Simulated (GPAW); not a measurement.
# ScF3 (Pm-3m) in GPAW: further runs

The runs below take ScF3 through single point, with LDA, PBE.

Program: GPAW 26.7.0. These are calculated values, not measurements. Logs are shortened: lines on timing, memory, paths and dates and some standing lists are left out, and cuts for length are marked. The log counts tension as positive stress, the text compression.

## 1. Starting point

It takes space group Pm-3m (No. 221, cubic). The conventional cell has a = 4.012 Å, b = 4.012 Å, c = 4.012 Å, α = 90.00°, β = 90.00°, γ = 90.00°. Sc (site symmetry m-3m) has 6 F at 2.01 Å as nearest neighbours. F (site symmetry 4/mmm) is surrounded by 2 Sc at 2.01 Å.

## 2. Single point, LDA (volume scaled by 1.08)

run.py reads:

```python
from ase.dft.bandgap import bandgap
from ase.io import read, write
from ase.units import GPa
from gpaw import GPAW, PW

atoms = read('ScF3.xyz')

calc = GPAW(mode=PW(650),
            xc='LDA',
            kpts={'size': (5, 5, 5), 'gamma': True},
            occupations={'name': 'fermi-dirac', 'width': 0.05},
            nbands=30,
            maxiter=120,
            txt='gpaw.txt')
atoms.calc = calc
energy = atoms.get_potential_energy()
forces = atoms.get_forces()
stress = atoms.get_stress()
calc.write('gs.gpw')
write('result.traj', atoms)
print(f'Energy: {energy:.6f} eV')
print('Forces (eV/A):')
print(forces.round(4))
print('Stress (GPa):', (stress / GPa).round(3))
print('Fermi level:', round(calc.get_fermi_level(), 4), 'eV')
print(f'Gap: {bandgap(calc)[0]:.4f} eV, direct: {bandgap(calc, direct=True)[0]:.4f} eV')
```

ScF3.xyz reads:

```xyz
4
Lattice="4.1167157923 0.0000000000 0.0000000000 0.0000000000 4.1167157923 0.0000000000 0.0000000000 0.0000000000 4.1167157923" Properties=species:S:1:pos:R:3 pbc="T T T"
Sc     0.0000000000      0.0000000000      0.0000000000
F      0.0000000000      0.0000000000      2.0583578962
F      0.0000000000      2.0583578962      0.0000000000
F      2.0583578962      0.0000000000      0.0000000000
```

Potentials or basis: the program's PAW data sets (release 1.2.1) made for this functional, pw.

On the command line:

```sh
$ OMP_NUM_THREADS=1 python run.py
```

gpaw.txt:

```text
__  _  _
 | _ |_)|_||  |
 |__||  | ||/\| - 26.7.0

Input parameters:
  mode=PW(ecut=650.0),
  kpts=MonkhorstPack(size=(5, 5, 5), gamma=True),
  maxiter=120,
  nbands=30,
  occupations=Occupations(name='fermi-dirac', width=0.05),
  xc=XC(name='LDA')

Diagonalizing LCAO Hamiltonian
Converting LCAO to pw mode
    .---------.
   /|         |
  / |         |
 *  |         |
 |  |         |
 F  .---------.
 | F         /
 |/         /
 Sc---F----*

Atoms  # Å, Bohr magnetons
|   | symbol |        x |        y |        z |    initial magnetic moments |
|---|--------|----------|----------|----------|-----------------------------|
| 0 |     Sc | 0.000000 | 0.000000 | 0.000000 | ( 0.0000,  0.0000,  0.0000) |
| 1 |      F | 0.000000 | 0.000000 | 2.058358 | ( 0.0000,  0.0000,  0.0000) |
| 2 |      F | 0.000000 | 2.058358 | 0.000000 | ( 0.0000,  0.0000,  0.0000) |
| 3 |      F | 2.058358 | 0.000000 | 0.000000 | ( 0.0000,  0.0000,  0.0000) |

Unit cell  # Å
| periodic |        x |        y |        z |  lengths |    angles |
|----------|----------|----------|----------|----------|-----------|
|      yes | 4.116716 | 0.000000 | 0.000000 | 4.116716 | 90.000000 |
|      yes | 0.000000 | 4.116716 | 0.000000 | 4.116716 | 90.000000 |
|      yes | 0.000000 | 0.000000 | 4.116716 | 4.116716 | 90.000000 |

Number of symmetries: 48
Symmetry operations  # r_c * U_cc + t_c -> r_c
|    | kind |            matrix            |
|----|------|------------------------------|
|  0 |  E   |  1, 0, 0,  0, 1, 0,  0, 0, 1 |
|  1 |  σ   |  1, 0, 0,  0, 1, 0,  0, 0,-1 |
|  2 |  σ   |  1, 0, 0,  0, 0, 1,  0, 1, 0 |
|  3 |  C4  |  1, 0, 0,  0, 0, 1,  0,-1, 0 |
|  4 |  C4  |  1, 0, 0,  0, 0,-1,  0, 1, 0 |
|  5 |  σ   |  1, 0, 0,  0, 0,-1,  0,-1, 0 |
|  6 |  σ   |  1, 0, 0,  0,-1, 0,  0, 0, 1 |
|  7 |  C2  |  1, 0, 0,  0,-1, 0,  0, 0,-1 |
|  8 |  σ   |  0, 1, 0,  1, 0, 0,  0, 0, 1 |
|  9 |  C2  |  0, 1, 0,  1, 0, 0,  0, 0,-1 |
| 10 |  C3  |  0, 1, 0,  0, 0, 1,  1, 0, 0 |
| 11 |  S6  |  0, 1, 0,  0, 0, 1, -1, 0, 0 |
| 12 |  S6  |  0, 1, 0,  0, 0,-1,  1, 0, 0 |
| 13 |  C3  |  0, 1, 0,  0, 0,-1, -1, 0, 0 |
| 14 |  C4  |  0, 1, 0, -1, 0, 0,  0, 0, 1 |
| 15 |  S4  |  0, 1, 0, -1, 0, 0,  0, 0,-1 |
| 16 |  C3  |  0, 0, 1,  1, 0, 0,  0, 1, 0 |
| 17 |  S6  |  0, 0, 1,  1, 0, 0,  0,-1, 0 |
| 18 |  σ   |  0, 0, 1,  0, 1, 0,  1, 0, 0 |
| 19 |  C4  |  0, 0, 1,  0, 1, 0, -1, 0, 0 |
| 20 |  C2  |  0, 0, 1,  0,-1, 0,  1, 0, 0 |
| 21 |  S4  |  0, 0, 1,  0,-1, 0, -1, 0, 0 |
| 22 |  S6  |  0, 0, 1, -1, 0, 0,  0, 1, 0 |
| 23 |  C3  |  0, 0, 1, -1, 0, 0,  0,-1, 0 |
| 24 |  S6  |  0, 0,-1,  1, 0, 0,  0, 1, 0 |
| 25 |  C3  |  0, 0,-1,  1, 0, 0,  0,-1, 0 |
| 26 |  C4  |  0, 0,-1,  0, 1, 0,  1, 0, 0 |
| 27 |  σ   |  0, 0,-1,  0, 1, 0, -1, 0, 0 |
| 28 |  S4  |  0, 0,-1,  0,-1, 0,  1, 0, 0 |
| 29 |  C2  |  0, 0,-1,  0,-1, 0, -1, 0, 0 |
| 30 |  C3  |  0, 0,-1, -1, 0, 0,  0, 1, 0 |
| 31 |  S6  |  0, 0,-1, -1, 0, 0,  0,-1, 0 |
| 32 |  C4  |  0,-1, 0,  1, 0, 0,  0, 0, 1 |
| 33 |  S4  |  0,-1, 0,  1, 0, 0,  0, 0,-1 |
| 34 |  S6  |  0,-1, 0,  0, 0, 1,  1, 0, 0 |
| 35 |  C3  |  0,-1, 0,  0, 0, 1, -1, 0, 0 |
| 36 |  C3  |  0,-1, 0,  0, 0,-1,  1, 0, 0 |
| 37 |  S6  |  0,-1, 0,  0, 0,-1, -1, 0, 0 |
| 38 |  σ   |  0,-1, 0, -1, 0, 0,  0, 0, 1 |
| 39 |  C2  |  0,-1, 0, -1, 0, 0,  0, 0,-1 |
| 40 |  σ   | -1, 0, 0,  0, 1, 0,  0, 0, 1 |
| 41 |  C2  | -1, 0, 0,  0, 1, 0,  0, 0,-1 |
| 42 |  C2  | -1, 0, 0,  0, 0, 1,  0, 1, 0 |
| 43 |  S4  | -1, 0, 0,  0, 0, 1,  0,-1, 0 |
| 44 |  S4  | -1, 0, 0,  0, 0,-1,  0, 1, 0 |
| 45 |  C2  | -1, 0, 0,  0, 0,-1,  0,-1, 0 |
| 46 |  C2  | -1, 0, 0,  0,-1, 0,  0, 0, 1 |
| 47 |  i   | -1, 0, 0,  0,-1, 0,  0, 0,-1 |

BZ-sampling:
  Number of BZ points: 125
  Number of IBZ points: 10

  Monkhorst-Pack size: [5, 5, 5]
  Monkhorst-Pack shift: [0, 0, 0]

K-points  # in reciprocal-cell coordinates
|   |                                coordinates |     weight |
|---|--------------------------------------------|------------|
| 0 | (  0.00000000,   0.00000000,   0.00000000) | 0.00800000 |
| 1 | (  0.20000000,   0.00000000,   0.00000000) | 0.04800000 |
| 2 | (  0.20000000,   0.20000000,   0.00000000) | 0.09600000 |
| 3 | (  0.20000000,   0.20000000,   0.20000000) | 0.06400000 |
| 4 | (  0.40000000,   0.00000000,   0.00000000) | 0.04800000 |
| 5 | (  0.40000000,   0.20000000,   0.00000000) | 0.19200000 |
| 6 | (  0.40000000,   0.20000000,   0.20000000) | 0.19200000 |
| 7 | (  0.40000000,   0.40000000,   0.00000000) | 0.09600000 |
| 8 | (  0.40000000,   0.40000000,   0.20000000) | 0.19200000 |
| 9 | (  0.40000000,   0.40000000,   0.40000000) | 0.06400000 |

Plane wave coefficients: 2641
Cutoff: 650.0 eV

Spin-components: 1 (collinear spins)
Bands:           30
Projectors:      21
Spin-degeneracy: 2
Datatype:        complex128

Parallelization:
  kpt:    1
  domain: 1
  band:   1

Density:
  Valence electrons: 32.0
  Components: 1
  Grid points: [25 25 25]
  Charge: 0.0  # |e|

Potential:
  Grid points: [25 25 25]

species:
  Sc:
    name:    Scandium
    Z:       21.0
    valence: 11
    core:    10
    charge:  0.0  # [|e|]
    compensation charges:
      type: gauss
      rc: 0.39  # [Å]
      lmax: 2
    cutoffs:
      filter: 2.14  # [Å]
      core: 1.08  # [Å]
    projectors
    | kind |    occ | energy [eV] | rcut [Å] |
    |------|--------|-------------|----------|
    |   3s |  2.000 |     -54.706 |    1.228 |
    |   4s |  2.000 |      -4.292 |    1.228 |
    |   3p |  6.000 |     -33.568 |    1.281 |
    |   4p |  0.000 |      -1.520 |    1.281 |
    |   3d |  1.000 |      -3.425 |    1.196 |
    |    d |        |      23.786 |    1.196 |

    Using partial waves for Sc as LCAO basis

  F:
    name:    Fluorine
    Z:       9.0
    valence: 7
    core:    2
    charge:  0.0  # [|e|]
    compensation charges:
      type: gauss
      rc: 0.20  # [Å]
      lmax: 2
    cutoffs:
      filter: 1.14  # [Å]
      core: 0.74  # [Å]
    projectors
    | kind |    occ | energy [eV] | rcut [Å] |
    |------|--------|-------------|----------|
    |   2s |  2.000 |     -29.647 |    0.635 |
    |   2p |  5.000 |     -11.293 |    0.635 |
    |    s |        |      -2.435 |    0.635 |
    |    p |        |      15.918 |    0.635 |
    |    d |        |       0.000 |    0.635 |

    Using partial waves for F as LCAO basis

Reference energy: -28838.504589  # eV

eigensolver:
  PPCG
  Converge bands: occupied
  niter=2

density mixing:
  MSR1-Mixer
  Pratt-step length: 0.05
  Maximum mixing coefficient: 0.75
  Old densities: 10
  SVD Regularization: 0.005
  Good broyden scale: 1.0
  Trust region scale: 1.0
  Backstep threshold: 4.0
  History deletion threshold: 6.0
  Fourier metric: weight=20.0, sigma=0.015

occupation numbers:
  Fermi-Dirac:
    width: 0.0500  # eV

poisson solver:
  ecut: 5200.0  # eV

xc functional:
  name: None

convergence criteria:
- Maximum [total energy] change in last 3 cyles: 0.0005 eV / valence electron
- Maximum integral of absolute [dens]ity change: 0.0001 electrons / valence electron
- Maximum integral of absolute [eigenst]ate change: 4e-08 eV^2 / valence electron
maximum number of iterations: 120

SCF iterations
|iter     | |      energy | eigst |  dens |
|---------|-|-------------|-------|-------|
|iter:   1| |  -30.036382 | -0.01 |       |
|iter:   2| |  -29.435609 | -1.61 | -1.02 |
|iter:   3| |  -27.817785 | -0.68 | -1.07 |
|iter:   4| |  -27.800110 | -2.15 | -1.57 |
|iter:   5| |  -27.796849 | -3.25 | -1.84 |
|iter:   6| |  -27.796589c| -4.41 | -2.94 |
|iter:   7| |  -27.796596c| -5.73 | -3.36 |
|iter:   8| |  -27.796597c| -6.72 | -3.80 |
|iter:   9| |  -27.796597c| -8.28c| -4.99c|

Converged in 9 steps
Energy contributions relative to reference atoms: (reference = -28838.504589)

Energy contributions:
  Kinetic:          17.721490
  Coulomb:         -24.210254
  Zero:              0.568681
  External:          0.000000
  Xc:              -21.876514
  Entropy:          -0.000000
  Spinorbit:         0.000000
  ----------------------------
  Free energy:     -27.796597
  Extrapolated:    -27.796597

dipole moment: (-35.752976, -35.752976, -35.752976)  # |e|*Ang

Fermi level: -0.671
Eigenvalues  # (at kpt = [0.000, 0.000, 0.000])
| band index |      eig [eV] | occ [0-2] |
|------------|---------------|-----------|
|          0 |       -48.953 |     2.000 |
|        ... |               |           |
|          8 |        -4.795 |     2.000 |
|          9 |        -4.795 |     2.000 |
|         10 |        -3.563 |     2.000 |
|         11 |        -3.563 |     2.000 |
|         12 |        -3.563 |     2.000 |
|         13 |        -3.562 |     2.000 |
[... 8 lines left out ...]
|         22 |        12.488 |     0.000 |
|         23 |        12.488 |     0.000 |
|        ... |               |           |
|         29 |        17.828 |     0.000 |

Gap: 5.854 eV
Transition (v -> c):
  (s=0, k=9, n=15, [0.40, 0.40, 0.40]) -> (s=0, k=0, n=16, [0.00, 0.00, 0.00])
Direct/indirect transitions are different
Direct gap: 6.323 eV
Transition at: (s=0, k=0, n=15, [0.00, 0.00, 0.00])

Forces  # eV/Ang
|        x |        y |        z |
|----------|----------|----------|
| -0.00000 |  0.00000 | -0.00000 |  # Sc   0
| -0.00000 | -0.00000 |  0.00000 |  # F    1
|  0.00000 | -0.00000 | -0.00000 |  # F    2
| -0.00000 |  0.00000 |  0.00000 |  # F    3

Stress tensor  # eV/Ang^3
|        x |        y |        z |
|----------|----------|----------|
| 0.059140 | 0.000000 | 0.000000 |
| 0.000000 | 0.059140 | 0.000000 |
| 0.000000 | 0.000000 | 0.059140 |

# Writing to gs.gpw (mode='')
```

Wall time 13 s (1 thread of Arm Neoverse V1, shared host); peak memory 0.17 GiB.

What came out:

* Free energy: -27.7966 eV
* Pressure: -9.5 GPa
* Band gap on the k mesh: 5.85 eV, indirect (least direct gap 6.32 eV)

Caveat: the cutoff is short for stress and forces, so pressures can be off by a GPa or more; an odd mesh through Γ misses points on the zone boundary, where band edges often lie.

## 3. Single point, LDA

run.py, as its differences from that of step 2:

```diff
@@ -1,3 +1,4 @@
+from ase import Atoms
 from ase.dft.bandgap import bandgap
-from ase.io import read, write
+from ase.io import write
 from ase.units import GPa
@@ -5,7 +6,15 @@
 
-atoms = read('ScF3.xyz')
+atoms = Atoms(['Sc', 'F', 'F', 'F'],
+              cell=[[4.01245, 0.0, 0.0],
+                    [0.0, 4.01245, 0.0],
+                    [0.0, 0.0, 4.01245]],
+              scaled_positions=[[0.0, 0.0, 0.0],
+                                [0.0, 0.0, 0.5],
+                                [0.0, 0.5, 0.0],
+                                [0.5, 0.0, 0.0]],
+              pbc=True)
 
-calc = GPAW(mode=PW(650),
+calc = GPAW(mode=PW(600),
             xc='LDA',
-            kpts={'size': (5, 5, 5), 'gamma': True},
+            kpts={'size': (6, 6, 6), 'gamma': True},
             occupations={'name': 'fermi-dirac', 'width': 0.05},
```

Potentials or basis: the program's PAW data sets (release 1.2.1) made for this functional, pw.

On the command line:

```sh
$ OMP_NUM_THREADS=1 python run.py
```

Run time: 23 s. Hardware: 1 thread of Arm Neoverse V2, shared host; peak memory 0.17 GiB.

Results (log left out):

```
Free energy            : -27.9901 eV
Pressure               : -3.5 GPa
Band gap on the k mesh : 6.20 eV, indirect (least direct gap 6.74 eV)
```

Levels at points of the mesh, in eV from the valence-band top:
```tsv
k point	band 14	band 15	band 16	band 17	band 18	band 19
(0.00, 0.00, 0.00)	-0.54	-0.54	-0.54	6.20	6.20	6.20
(0.50, 0.00, 0.00)	-0.72	-0.55	-0.55	6.24	7.12	7.12
(0.50, 0.50, 0.00)	-0.97	-0.97	-0.01	7.15	7.15	7.80
(0.50, 0.50, 0.50)	0.00	0.00	0.00	7.85	7.85	7.85
```

Caveat: the cutoff is short for stress and forces, so pressures can be off by a GPa or more.

## 4. Single point, PBE

run.py reads:

```python
from ase.dft.bandgap import bandgap
from ase.io import read, write
from ase.units import GPa
from gpaw import GPAW, PW

atoms = read('ScF3.cif')

calc = GPAW(mode=PW(800),
            xc='PBE',
            kpts={'size': (3, 3, 3), 'gamma': True},
            occupations={'name': 'fermi-dirac', 'width': 0.05},
            nbands=30,
            convergence={'density': 1e-05, 'energy': 1e-05},
            maxiter=60,
            txt='gpaw.txt')
atoms.calc = calc
energy = atoms.get_potential_energy()
forces = atoms.get_forces()
stress = atoms.get_stress()
calc.write('gs.gpw')
write('result.traj', atoms)
print(f'Energy: {energy:.6f} eV')
print('Forces (eV/A):')
print(forces.round(4))
print('Stress (GPa):', (stress / GPa).round(3))
print('Fermi level:', round(calc.get_fermi_level(), 4), 'eV')
print(f'Gap: {bandgap(calc)[0]:.4f} eV, direct: {bandgap(calc, direct=True)[0]:.4f} eV')
```

ScF3.cif reads:

```cif
data_ScF3
_cell_length_a 4.01245000
_cell_length_b 4.01245000
_cell_length_c 4.01245000
_cell_angle_alpha 90.00000000
_cell_angle_beta 90.00000000
_cell_angle_gamma 90.00000000
_space_group_name_H-M_alt 'Pm-3m'
_space_group_name_Hall '-P 4 2 3'
_space_group_IT_number 221
loop_
_space_group_symop_operation_xyz
'x,y,z'
'-x,-y,-z'
'-y,x,z'
'y,-x,-z'
'-x,-y,z'
'x,y,-z'
'y,-x,z'
'-y,x,-z'
'x,-y,-z'
'-x,y,z'
'-y,-x,-z'
'y,x,z'
'-x,y,-z'
'x,-y,z'
'y,x,-z'
'-y,-x,z'
'z,x,y'
'-z,-x,-y'
'z,-y,x'
'-z,y,-x'
'z,-x,-y'
'-z,x,y'
'z,y,-x'
'-z,-y,x'
'-z,x,-y'
'z,-x,y'
'-z,-y,-x'
'z,y,x'
'-z,-x,y'
'z,x,-y'
'-z,y,x'
'z,-y,-x'
'y,z,x'
'-y,-z,-x'
'x,z,-y'
'-x,-z,y'
'-y,z,-x'
'y,-z,x'
'-x,z,y'
'x,-z,-y'
'-y,-z,x'
'y,z,-x'
'-x,-z,-y'
'x,z,y'
'y,-z,-x'
'-y,z,x'
'x,-z,y'
'-x,z,-y'
loop_
_atom_site_label
_atom_site_type_symbol
_atom_site_symmetry_multiplicity
_atom_site_Wyckoff_symbol
_atom_site_fract_x
_atom_site_fract_y
_atom_site_fract_z
_atom_site_occupancy
Sc1 Sc 1 a 0.0000000000 0.0000000000 0.0000000000 1
F1 F 3 d 0.0000000000 0.0000000000 0.5000000000 1
```

Potentials or basis: GPAW PAW data sets (gpaw-data 1.2.1), pw.

On the command line:

```sh
$ OMP_NUM_THREADS=1 python run.py
```

Wall time 10 s (1 thread of Intel Xeon 6975P-C (Granite Rapids), shared host); peak memory 0.17 GiB.

These settings aren't checked as converged: the numbers below hold their error.

Results:

```
Free energy            : -25.9342 eV
Pressure               : 2.2 GPa
Band gap on the k mesh : 6.46 eV, indirect (least direct gap 6.84 eV)
```

Caveat: the k mesh is coarse (spacing up to 0.52 Å⁻¹), so the values aren't converged; an odd mesh through Γ misses points on the zone boundary, where band edges often lie.

## 5. Single point, PBE

run.py, as its differences from that of step 4:

```diff
@@ -1,3 +1,4 @@
 from ase.dft.bandgap import bandgap
-from ase.io import read, write
+from ase.io import write
+from ase.spacegroup import crystal
 from ase.units import GPa
@@ -5,3 +6,10 @@
 
-atoms = read('ScF3.cif')
+# Sc 1a
+# F 3d
+atoms = crystal(['Sc', 'F'],
+                basis=[[0.0, 0.0, 0.0],
+                       [0.0, 0.0, 0.5]],
+                spacegroup=221, setting=1,  # Pm-3m
+                cellpar=[4.01245, 4.01245, 4.01245, 90.0, 90.0, 90.0],
+                primitive_cell=True)
 
@@ -9,3 +17,3 @@
             xc='PBE',
-            kpts={'size': (3, 3, 3), 'gamma': True},
+            kpts={'size': (4, 4, 4), 'gamma': True},
             occupations={'name': 'fermi-dirac', 'width': 0.05},
@@ -13,3 +21,3 @@
             convergence={'density': 1e-05, 'energy': 1e-05},
-            maxiter=60,
+            maxiter=80,
             txt='gpaw.txt')
```

On the command line:

```sh
$ OMP_NUM_THREADS=1 python run.py
```

It took 15 s on 1 thread of Intel Xeon 6975P-C (Granite Rapids), shared host; peak memory 0.19 GiB.

Results (log left out):

* Free energy: -25.9482 eV
* Pressure: 2.2 GPa
* Band gap on the k mesh: 6.33 eV, indirect (least direct gap 6.85 eV)

Levels at points of the mesh, in eV from the valence-band top:
```csv
k point,band 12,band 13,band 14,band 15,band 16,band 17,band 18,band 19,band 20,band 21
"(0.00, 0.00, 0.00)",-0.57,-0.57,-0.53,-0.53,-0.53,6.33,6.33,6.33,7.91,7.95
"(0.50, 0.00, 0.00)",-1.13,-1.13,-0.70,-0.54,-0.54,6.36,7.20,7.20,7.97,9.23
"(0.50, 0.50, 0.00)",-1.11,-1.11,-0.93,-0.93,-0.01,7.23,7.23,7.86,8.64,10.74
"(0.50, 0.50, 0.50)",-2.23,-2.23,0.00,0.00,0.00,7.90,7.90,7.90,10.75,10.75
```

Caveat: the k mesh is coarse.

## 6. Summary

```tsv
level	potentials or basis	cell	k mesh	cutoff (eV)	maxiter	convergence	other keys	gap on the mesh (eV)	pressure (GPa)
LDA	the program's PAW data sets (release 1.2.1) made for this functional, pw	volume scaled by 1.08	5 × 5 × 5	650	120	default	-	5.85	-9.5
LDA	the program's PAW data sets (release 1.2.1) made for this functional, pw	as given	6 × 6 × 6	600	120	default	-	6.20	-3.5
PBE	GPAW PAW data sets (gpaw-data 1.2.1), pw	as given	4 × 4 × 4	800	80	-	several, not listed	6.33	2.2
```

Alike in all rows: task single point; no spin polarisation; smearing fermi-dirac 0.05 eV.

Caveats: the cutoff is short for stress and forces, so pressures can be off by a GPa or more (some runs); an odd mesh through Γ misses points on the zone boundary, where band edges often lie (some runs).

Total energies depend on the potentials used, so only differences within one code and one set of settings carry meaning.
